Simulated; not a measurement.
6 insulators and semiconductors (one withheld from the table), relaxed with r2SCAN and computed in a PAW code, in order of their electronic dielectric constant. Computed values for non-magnetic cells; some structures come from databases, others from prototypes and may be hypothetical.

```
            solid  mean ε∞, r2SCAN  gap, r2SCAN (eV)  gap, HSE06 (eV)  gap, PBE0 (eV)  PBE0 − HSE06 (eV)
    SiO2 (P3_221)              2.4              6.60             7.78            8.55              +0.77
  ZnF2 (P4_2/mnm)              2.4              4.28             6.16            6.90              +0.74
   Mg2SnO4 (Imma)              3.2              3.46             4.48            5.20              +0.72
   AlN (rocksalt)              4.7              5.52             6.08            6.83              +0.75
Li3Bi (BiF3 type)             10.7              0.76             0.81            1.40              +0.59
```

Question: KP (P2_12_12_1) has a = 6.031 Å, b = 6.533 Å, c = 11.337 Å and an r2SCAN gap of 1.36 eV. Estimate its row.

Answer:

| solid | mean ε∞, r2SCAN | gap, r2SCAN (eV) | gap, HSE06 (eV) | gap, PBE0 (eV) | PBE0 − HSE06 (eV) |
| --- | --- | --- | --- | --- | --- |
| KP (P2_12_12_1) | 5.7 | 1.36 | 1.77 | 2.45 | +0.68 |

HSE06 opens the r2SCAN gap by 0.05 to 1.88 eV: more where screening is weak (correlation with 1/ε∞ of 0.94).

Spin-orbit coupling is left out; in compounds of Pb, Bi, Tl or Hg it can lower a gap by up to about 1 eV, split its edges or invert the bands.

The meshes of the hybrids are coarse, so their gaps aren't converged to the digits shown.

For a response run the program warns that the ground state's bands aren't all converged, so ε∞ carries an extra error.

Time and hardware: 46 timed runs behind this (inputs of 2 to 16 atoms) needed 1.1 s to 3.3 min of wall time each (median 23 s), on 2 to 4 threads of various AMD EPYC, Arm Neoverse and Intel Xeon processors, plus one NVIDIA H100 GPU for 16 of the runs. The hosts were shared with other jobs. The program was a development build.
